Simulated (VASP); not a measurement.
# ZnGaAsSe (R3m) in VASP: further runs

The runs below take ZnGaAsSe through single point, relaxation of cell and atoms, with PBE.

All numbers are computed with VASP 6.6.1; they aren't measurements. Logs are shortened: lines on timing, memory, paths and dates and some standing lists are left out, and cuts for length are marked.

**1. Starting point**

Symmetry: R3m, No. 160, trigonal system. Conventional cell: a = 4.056 Å, b = 4.056 Å, c = 19.945 Å, α = 90.00°, β = 90.00°, γ = 120.00°. Zn (site symmetry 3m) is surrounded by 1 As at 2.46 Å and 3 Se at 2.51 Å. Around Ga (site symmetry 3m) lie 3 As at 2.47 Å and 1 Se at 2.51 Å. Around As (site symmetry 3m) lie 1 Zn at 2.46 Å and 3 Ga at 2.47 Å. Se (site symmetry 3m) has 3 Zn at 2.51 Å and 1 Ga at 2.51 Å as nearest neighbours.

The cell comes from a database or a generator and needn't be the stable form of this composition.

**2. Single point, PBE**

File INCAR:

```
SYSTEM = ZnGaAsSe
PREC     = Accurate       ! precision mode
ENCUT    = 520            ! plane-wave cutoff, eV
EDIFF    = 1E-6           ! SCF threshold, eV
ISMEAR   = -1             ! smearing method
SIGMA    = 0.02           ! smearing width, eV
LREAL    = .False.        ! projectors in reciprocal space
LASPH    = .True.         ! aspherical terms in the spheres
NELM     = 100            ! most SCF steps
ALGO     = Fast           ! electronic algorithm
ISIF     = 2              ! what is computed and relaxed
LWAVE    = .False.        ! write WAVECAR
LCHARG   = .True.         ! write CHGCAR
GGA      = PE             ! functional
LELF     = .True.         ! ELF
LVHAR    = .True.       
NBANDS   = 26             ! bands
```

File KPOINTS:

```
regular mesh
0
Gamma
  6 6 6
  0 0 0
```

File POSCAR:

```
ZnGaAsSe
1.0
    2.0281314638      1.1709422466      6.6484249528
   -2.0281314638      1.1709422466      6.6484249528
    0.0000000000     -2.3418844932      6.6484249528
Zn Ga As Se
1 1 1 1
Direct
    0.0021057596      0.0021057596      0.0021057596
    0.4983622000      0.4983622000      0.4983622000
    0.1254264565      0.1254264565      0.1254264565
    0.6241065839      0.6241065839      0.6241065839
```

Potentials or basis: VASP PAW PBE potentials, release 64 (Zn, Ga_d, As, Se).

Run with:

```bash
$ cat potpaw_PBE.64/Zn/POTCAR potpaw_PBE.64/Ga_d/POTCAR potpaw_PBE.64/As/POTCAR potpaw_PBE.64/Se/POTCAR > POTCAR
$ mpirun -np 1 vasp_std > vasp.out
```

OUTCAR:

```text
SYSTEM = ZnGaAsSe
   PREC = Accurate
   ENCUT = 520
   EDIFF = 1E-6
   ISMEAR = -1
   LREAL = .False.
   LASPH = .True.
   NELM = 100
   ISIF = 2
   GGA = PE

 ion  position               nearest neighbor table
   1  0.002  0.002  0.002-   3 2.46   4 2.51   4 2.51   4 2.51
   2  0.498  0.498  0.498-   3 2.47   3 2.47   3 2.47   4 2.51
   3  0.125  0.125  0.125-   1 2.46   2 2.47   2 2.47   2 2.47
   4  0.624  0.624  0.624-   1 2.51   1 2.51   1 2.51   2 2.51

  LATTYP: Found a trigonal (rhomboedric) cell.
 ALAT       =     7.0488280822
 COS(alpha) =     0.8344274399

  Lattice vectors:

 A1 = (   2.0281314638,   1.1709422466,   6.6484249528)
 A2 = (  -2.0281314638,   1.1709422466,   6.6484249528)
 A3 = (   0.0000000000,  -2.3418844932,   6.6484249528)

Analysis of symmetry for initial positions (statically):
=====================================================================
 Subroutine PRICEL returns:
 Original cell was already a primitive cell.

 Routine SETGRP: Setting up the symmetry group for a
 trigonal (rhombohedral) supercell.

 Subroutine GETGRP returns: Found  6 space group operations
 (whereof  6 operations were pure point group operations)
 out of a pool of 12 trial point group operations.

The static configuration has the point symmetry C_3v.

Analysis of symmetry for dynamics (positions and initial velocities):
=====================================================================
 Subroutine PRICEL returns:
 Original cell was already a primitive cell.

 Routine SETGRP: Setting up the symmetry group for a
 trigonal (rhombohedral) supercell.

 Subroutine GETGRP returns: Found  6 space group operations
 (whereof  6 operations were pure point group operations)
 out of a pool of 12 trial point group operations.

The dynamic configuration has the point symmetry C_3v.

 Subroutine INISYM returns: Found  6 space group operations
 (whereof  6 operations are pure point group operations),
 and found     1 'primitive' translations

----------------------------------------------------------------------------------------

                                     Primitive cell

  volume of cell :      94.7331

  direct lattice vectors                    reciprocal lattice vectors
     2.028131464  1.170942247  6.648424953     0.246532342  0.142335514  0.050137188
    -2.028131464  1.170942247  6.648424953    -0.246532342  0.142335514  0.050137188
     0.000000000 -2.341884493  6.648424953     0.000000000 -0.284671028  0.050137188

  length of vectors
     7.048828082  7.048828082  7.048828082     0.289052473  0.289052473  0.289052473

  position of ions in fractional coordinates (direct lattice)
     0.002105760  0.002105760  0.002105760
     0.498362200  0.498362200  0.498362200
     0.125426457  0.125426457  0.125426457
     0.624106584  0.624106584  0.624106584

  ion indices of the primitive-cell ions
   primitive index   ion index
                 1           1
                 2           2
                 3           3
                 4           4

----------------------------------------------------------------------------------------

 KPOINTS: regular mesh

Automatic generation of k-mesh.
 Grid dimensions read from file:
 generate k-points for:    6    6    6

 Generating k-lattice:

  Cartesian coordinates                     Fractional coordinates (reciprocal lattice)
     0.041088724  0.023722586  0.008356198     0.166666667  0.000000000 -0.000000000
    -0.041088724  0.023722586  0.008356198     0.000000000  0.166666667 -0.000000000
     0.000000000 -0.047445171  0.008356198    -0.000000000 -0.000000000  0.166666667

  Length of vectors
     0.048175412  0.048175412  0.048175412

  Shift w.r.t. Gamma in fractional coordinates (k-lattice)
     0.000000000  0.000000000  0.000000000

 Subroutine IBZKPT returns following result:
 ===========================================

 Found     32 irreducible k-points:

 Following reciprocal coordinates:
            Coordinates               Weight
  0.000000  0.000000  0.000000      1.000000
  0.166667 -0.000000  0.000000      6.000000
  0.333333 -0.000000  0.000000      6.000000
  0.500000  0.000000  0.000000      3.000000
  0.166667  0.166667  0.000000      6.000000
  0.333333  0.166667 -0.000000     12.000000
[... 16 lines left out ...]
  0.500000  0.500000  0.166667      6.000000
 -0.333333  0.500000  0.166667     12.000000
 [... further k-points ...]
   k-points           NKPTS =     32   k-points in BZ     NKDIM =     32   number of bands    NBANDS=     26
   number of dos      NEDOS =    301   number of ions     NIONS =      4
   total plane-waves  NPLWV = 157464
   dimension x,y,z NGX =    54 NGY =   54 NGZ =   54
   dimension x,y,z NGXF=   108 NGYF=  108 NGZF=  108
   ions per type =               1   1   1   1
   NGX,Y,Z   is equivalent  to a cutoff of  12.74, 12.74, 12.74 a.u.
   NGXF,Y,Z  is equivalent  to a cutoff of  25.47, 25.47, 25.47 a.u.
 SYSTEM =  ZnGaAsSe
   PREC   = accura    normal or accurate (medium, high low for compatibility)
   ISTART =      0    job   : 0-new  1-cont  2-samecut
   ICHARG =      2    charge: 1-file 2-atom 10-const
   ISPIN  =      1    spin polarized calculation?
   LNONCOLLINEAR =      F non collinear calculations
   LSORBIT =      F    spin-orbit coupling
   LASPH  =      T    aspherical Exc in radial PAW
   ENCUT  =  520.0 eV  38.22 Ry    6.18 a.u.  13.11 13.11 13.11*2*pi/ulx,y,z
   NELM   =    100;   NELMIN=  2; NELMDL= -5     # of ELM steps
   EDIFF  = 0.1E-05   stopping-criterion for ELM
   LREAL  =      F    real-space projection
   EDIFFG = 0.1E-04   stopping-criterion for IOM
   NSW    =      0    number of steps for IOM
   IBRION =     -1    ionic relax: 0-MD 1-quasi-New 2-CG
   NFREE  =      0    steps in history (QN), initial steepest desc. (CG)
   ISIF   =      2    stress and relaxation
   ISYM   =      2    0-nonsym 1-usesym 2-fastsym
   POTIM  = 0.5000    time-step for ionic-motion
   TEBEG  =    0.0;   TEEND  =   0.0 temperature during run
   PSTRESS=    0.0 pullay stress
   NELECT =      36.0000    total number of electrons
   NUPDOWN=      -1.0000    fix difference up-down
   EMIN   =  10.00;   EMAX   =-10.00  energy-range for DOS
   EFERMI =   0.00;   METHOD = LEGACY
   ISMEAR =    -1;   SIGMA  =   0.02  broadening in eV -4-tet -1-fermi 0-gaus
   EFERMI_NEDOS =   21; number of points for ismear=-14 and -15
   IALGO  =     68    algorithm
   IMIX   =      4    mixing-type and parameters
     AMIX     =   0.40;   BMIX     =  1.00
     AMIX_MAG =   1.60;   BMIX_MAG =  1.00
  volume/ion in A,a.u.               =      23.68       159.82
  Fermi-wavevector in a.u.,A,eV,Ry     =   1.185792  2.240822 19.131184  1.406102
  Thomas-Fermi vector in A             =   2.321978
   LORBIT       =      0    0 simple, 1 ext, 2 COOP (PROOUT), +10 PAW based schemes
   GGA     = PE    functional components
   LHFCALC =     F    Hartree Fock is set to
   AEXX    =    0.0000 exact exchange contribution
   IVDW    =     0    specifies the selected vdW correction
   LEPSILON=     F    determine dielectric tensor
   LRPA    =     F    only Hartree local field effects (RPA)
 non-spin polarized calculation
 RMM-DIIS sequential band-by-band and
  energy-cutoff  :      520.00
  volume of cell :       94.73
 maximum number of plane-waves:      2576
 NGX is ok and might be reduce to    54
   NGX = 27   NGY = 27   NGZ = 27

 number of electron      36.0000005 magnetization

 Free energy of the ion-electron system (eV)
  ---------------------------------------------------
  ext. energy  EPLUGINS =         0.00000000
  ---------------------------------------------------
  free energy    TOTEN  =       -14.21259856 eV

  energy without entropy =      -14.21259855  energy(sigma->0) =      -14.21259855

 E-fermi :   2.7765     XC(G=0):  -9.2606

 val. band max:        2.5002182160   @ k =   0.0000   0.0000   0.0000
 cond. band min:       3.0374879971   @ k =   0.0000   0.0000   0.0000
 fundamental gap:      0.5372697810
 Fermi energy:         2.7764802817

 k-point     1 :       0.0000    0.0000    0.0000
  band No.  band energies     occupation
      1     -12.1401      2.00000
      2     -12.0306      2.00000
      3     -12.0306      2.00000
      4     -11.9813      2.00000
      5     -11.9813      2.00000
      6     -10.7887      2.00000
[... 18 lines left out ...]
     25       8.1781      0.00000
     26      10.7661      0.00000

 k-point     2 :       0.1667   -0.0000    0.0000
  band No.  band energies     occupation
      1     -12.1326      2.00000
      2     -12.0445      2.00000
      3     -12.0266      2.00000
      4     -11.9836      2.00000
      5     -11.9785      2.00000
      6     -10.6488      2.00000
[... 18 lines left out ...]
     25       8.8734      0.00000
     26      10.6233      0.00000

 k-point     3 :       0.3333   -0.0000    0.0000
  band No.  band energies     occupation
      1     -12.1195      2.00000
      2     -12.0685      2.00000
      3     -12.0210      2.00000
      4     -11.9885      2.00000
      5     -11.9705      2.00000
      6     -10.3462      2.00000
[... 18 lines left out ...]
     25      10.1763      0.00000
     26      10.3303      0.00000

 k-point     4 :       0.5000    0.0000    0.0000
  band No.  band energies     occupation
      1     -12.1148      2.00000
      2     -12.0781      2.00000
      3     -12.0193      2.00000
      4     -11.9909      2.00000
      5     -11.9653      2.00000
      6     -10.1808      2.00000
[... 18 lines left out ...]
     25       9.6738      0.00000
     26      10.1430      0.00000
[... 496 lines left out ...]
      1     -12.1093      2.00000
      2     -12.0812      2.00000
      3     -12.0213      2.00000
      4     -11.9872      2.00000
      5     -11.9694      2.00000
      6     -10.1919      2.00000
[... 18 lines left out ...]
     25      10.0076      0.00000
     26      10.3541      0.00000

 k-point    23 :       0.5000    0.5000    0.1667
  band No.  band energies     occupation
      1     -12.1199      2.00000
      2     -12.0680      2.00000
      3     -12.0210      2.00000
      4     -11.9883      2.00000
      5     -11.9704      2.00000
      6     -10.3244      2.00000
[... 18 lines left out ...]
     25      10.5585      0.00000
     26      11.2632      0.00000

 k-point    24 :      -0.3333    0.5000    0.1667
  band No.  band energies     occupation
      1     -12.1104      2.00000
      2     -12.0799      2.00000
      3     -12.0213      2.00000
      4     -11.9872      2.00000
      5     -11.9694      2.00000
      6     -10.1822      2.00000
[... 18 lines left out ...]
     25      10.4138      0.00000
     26      11.0406      0.00000

 [... further k-points ...]
[... 5 lines left out ...]
  --------------------------------------------------------------------------------------
  -------------------------------------------------------------------------------------
  Total        0.1122895      0.1122895      0.1082546      0.0000000      0.0000000      0.0000000
  in kB        1.8991016      1.8991016      1.8308612      0.0000000      0.0000000      0.0000000
  external PRESSURE =       1.8763548 kB  Pullay stress =       0.0000000 kB

 VOLUME and BASIS-vectors are now :
 -----------------------------------------------------------------------------
  energy-cutoff  :      520.00
  volume of cell :       94.73
      direct lattice vectors                 reciprocal lattice vectors
     2.028131464  1.170942247  6.648424953     0.246532342  0.142335514  0.050137188
    -2.028131464  1.170942247  6.648424953    -0.246532342  0.142335514  0.050137188
     0.000000000 -2.341884493  6.648424953     0.000000000 -0.284671028  0.050137188

 POSITION                                       TOTAL-FORCE (eV/Angst)
 -----------------------------------------------------------------------------------
      0.00000      0.00000      0.04200         0.000000     -0.000000      0.001318
      0.00000      0.00000      9.93997         0.000000      0.000000      0.003374
      0.00000      0.00000      2.50167         0.000000      0.000000      0.002212
      0.00000      0.00000     12.44798         0.000000      0.000000     -0.006904
 -----------------------------------------------------------------------------------
    total drift:                               -0.000000     -0.000000      0.001381

  FREE ENERGIE OF THE ION-ELECTRON SYSTEM (eV)
  ---------------------------------------------------
  free  energy   TOTEN  =       -14.2125985574 eV

  energy  without entropy=      -14.2125985458  energy(sigma->0) =      -14.21259855
```

It took 3.3 min on 1 thread of Intel Xeon Platinum 8488C (Sapphire Rapids), shared host; peak memory 0.45 GiB.

Results:

```
Free energy            : -14.2126 eV
Pressure               : 0.2 GPa
Largest force          : 0.007 eV/Å
Band gap on the k mesh : 0.54 eV, direct
```

Forces in eV/Å, atoms in the order of the input:
```
Zn   0.000  0.000  0.001
Ga   0.000  0.000  0.003
As   0.000  0.000  0.002
Se   0.000  0.000 -0.007
```

Expect the measured gap to be larger: semilocal functionals such as PBE lack the derivative discontinuity.

**3. Relaxation of cell and atoms, PBE**

File INCAR:

```
SYSTEM = ZnGaAsSe
PREC     = Accurate       ! precision mode
ENCUT    = 600            ! plane-wave cutoff, eV
EDIFF    = 1E-7           ! SCF threshold, eV
ISMEAR   = -1             ! smearing method
SIGMA    = 0.02           ! smearing width, eV
LREAL    = .FALSE.        ! projectors in reciprocal space
LASPH    = .TRUE.         ! aspherical terms in the spheres
NELM     = 100            ! most SCF steps
ALGO     = Normal         ! electronic algorithm
ISIF     = 3              ! what is computed and relaxed
LWAVE    = .FALSE.        ! write WAVECAR
LCHARG   = .FALSE.        ! write CHGCAR
GGA      = PE             ! functional
IBRION   = 2              ! ionic algorithm
NSW      = 80             ! ionic steps
EDIFFG   = -0.005         ! ionic threshold
```

File KPOINTS:

```
Automatic mesh
0
G
  6 6 6
  0 0 0
```

File POSCAR:

```
ZnGaAsSe
1.0
    2.0287835702      1.1713187404      6.6406380863
   -2.0287835702      1.1713187404      6.6406380863
    0.0000000000     -2.3426374808      6.6406380863
Zn Ga As Se
1 1 1 1
Direct
    0.0018730000      0.0018730000      0.0018730000
    0.4983980000      0.4983980000      0.4983980000
    0.1254560000      0.1254560000      0.1254560000
    0.6242740000      0.6242740000      0.6242740000
```

Potentials or basis: VASP PAW PBE potentials, release 64 (Zn, Ga_d, As, Se).

Run with:

```bash
$ cat potpaw_PBE.64/Zn/POTCAR potpaw_PBE.64/Ga_d/POTCAR potpaw_PBE.64/As/POTCAR potpaw_PBE.64/Se/POTCAR > POTCAR
$ mpirun -np 1 vasp_std > vasp.out
```

Run time: 9.8 min. Hardware: 1 thread of Intel Xeon Platinum 8488C (Sapphire Rapids), shared host; peak memory 0.55 GiB.

The run converged. Its results:

| Quantity | Value |
| --- | --- |
| Free energy | -14.2123 eV |
| Relaxed volume | 23.75 Å³/atom |
| Relaxed cell | a = 7.055 Å, b = 7.055 Å, c = 7.055 Å, α = 33.45°, β = 33.45°, γ = 33.45° |
| Space group after relaxing (to 0.05 Å) | R3m (No. 160) |
| Energy gained by relaxing | 0.1 meV/atom |
| Ionic steps | 7 |
| Pressure after relaxing | 0.0 GPa |
| Band gap on the k mesh | 0.52 eV, direct |

The path:
| step | energy change (eV) | largest force (eV/Å) | pressure (GPa) | volume (Å³) |
| --- | --- | --- | --- | --- |
| 1 | 0.0000 | 0.0358 | 0.19 | 94.68 |
| 2 | -0.0003 | 0.0228 | -0.04 | 95.08 |
| 3 | -0.0003 | 0.0238 | -0.03 | 95.05 |
| 4 | -0.0003 | 0.0145 | -0.01 | 95.03 |
| 5 | -0.0003 | 0.0057 | 0.00 | 95.02 |
| 6 | -0.0003 | 0.0128 | 0.01 | 94.98 |
| 7 | -0.0003 | 0.0018 | 0.00 | 95.00 |

Final structure:
```yaml
crystal:
  lattice:
    - [2.03010, 1.17208, 6.65440]
    - [-2.03010, 1.17208, 6.65440]
    - [0.00000, -2.34416, 6.65440]
  atoms:
    - { symbol: Zn, position: [0.00213, 0.00213, 0.00213] }
    - { symbol: Ga, position: [0.49836, 0.49836, 0.49836] }
    - { symbol: As, position: [0.12544, 0.12544, 0.12544] }
    - { symbol: Se, position: [0.62407, 0.62407, 0.62407] }
```

Levels at points of the mesh, in eV from the valence-band top:
```csv
k point,band 15,band 16,band 17,band 18,band 19,band 20,band 21,band 22
"(0.00, 0.00, 0.00)",-1.18,-0.14,0.00,0.00,0.52,1.56,4.40,4.40
"(0.50, 0.00, 0.00)",-3.18,-2.32,-2.01,-1.59,2.36,3.34,4.19,5.39
"(0.50, 0.50, 0.00)",-2.59,-2.41,-1.03,-0.84,1.34,2.14,2.66,5.34
"(0.50, 0.50, 0.50)",-1.02,-1.02,-0.28,-0.28,1.40,2.36,4.75,4.75
```

As with any semilocal functional, this PBE gap is likely too small.

**4. Single point, PBE**

This run uses another cell than the first one, of 22.78 Å³/atom, 0.962 times its volume.

File INCAR:

```
SYSTEM = ZnGaAsSe
PREC = Accurate
ENCUT = 520
EDIFF = 1E-6
ISMEAR = -1
SIGMA = 0.02
LREAL = .False.
LASPH = .True.
NELM = 100
ALGO = Fast
ISIF = 2
LWAVE = .False.
LCHARG = .False.
GGA = PE
NBANDS = 26
```

File KPOINTS:

```
regular mesh
0
Gamma
  8 8 8
  0 0 0
```

File POSCAR:

```
ZnGaAsSe
1.0
    2.0015706035      1.1556073268      6.5666964463
   -2.0015706035      1.1556073268      6.5666964463
    0.0000000000     -2.3112146535      6.5666964463
Zn Ga As Se
1 1 1 1
Direct
    0.0022297415      0.0022297415      0.0022297415
    0.4983052507      0.4983052507      0.4983052507
    0.1255571395      0.1255571395      0.1255571395
    0.6239088684      0.6239088684      0.6239088684
```

Run with:

```bash
$ cat potpaw_PBE.64/Zn/POTCAR potpaw_PBE.64/Ga_d/POTCAR potpaw_PBE.64/As/POTCAR potpaw_PBE.64/Se/POTCAR > POTCAR
$ mpirun -np 1 vasp_std > vasp.out
```

Wall time 5.8 min (1 thread of Intel Xeon Platinum 8488C (Sapphire Rapids), shared host); peak memory 0.52 GiB.

The run converged. Its results:

```yaml
Free_energy: -14.1944 eV
Pressure: 2.7 GPa
Largest_force: 0.043 eV/Å
Band_gap_on_the_k_mesh: 0.77 eV, direct
```

Forces in eV/Å, atoms in the order of the input:
```
Zn   0.000  0.000 -0.021
Ga   0.000  0.000  0.024
As   0.000  0.000 -0.043
Se   0.000  0.000  0.040
```

Levels at points of the mesh, in eV from the valence-band top:
| k point | band 14 | band 15 | band 16 | band 17 | band 18 | band 19 | band 20 | band 21 | band 22 | band 23 |
| --- | --- | --- | --- | --- | --- | --- | --- | --- | --- | --- |
| (0.00, 0.00, 0.00) | -1.23 | -1.23 | -0.13 | 0.00 | 0.00 | 0.77 | 1.66 | 4.42 | 4.42 | 4.54 |
| (0.50, 0.00, 0.00) | -5.04 | -3.34 | -2.46 | -2.11 | -1.70 | 2.39 | 3.35 | 4.31 | 5.50 | 6.55 |
| (0.50, 0.50, 0.00) | -5.43 | -2.73 | -2.54 | -1.08 | -0.90 | 1.42 | 2.07 | 2.67 | 5.35 | 5.40 |
| (0.50, 0.50, 0.50) | -3.51 | -1.05 | -1.05 | -0.31 | -0.31 | 1.57 | 2.47 | 4.80 | 4.80 | 5.91 |

**5. Overview**

```csv
task,cell,k mesh,cutoff (eV),gap on the mesh (eV),pressure (GPa),largest force (eV/Å)
single point,"R3m, 23.68 Å³/atom",6 × 6 × 6,520,0.54,0.2,0.01
relaxation of cell and atoms,relaxed,6 × 6 × 6,600,0.52,0.0,-
single point,"R3m, 22.78 Å³/atom",8 × 8 × 8,520,0.77,2.7,0.04
```

Alike in all rows: level PBE; potentials or basis VASP PAW PBE potentials, release 64 (Zn, Ga_d, As, Se); no spin polarisation; smearing fermi-dirac 0.02 eV.

Total energies depend on the potentials used, so only differences within one code and one set of settings carry meaning.
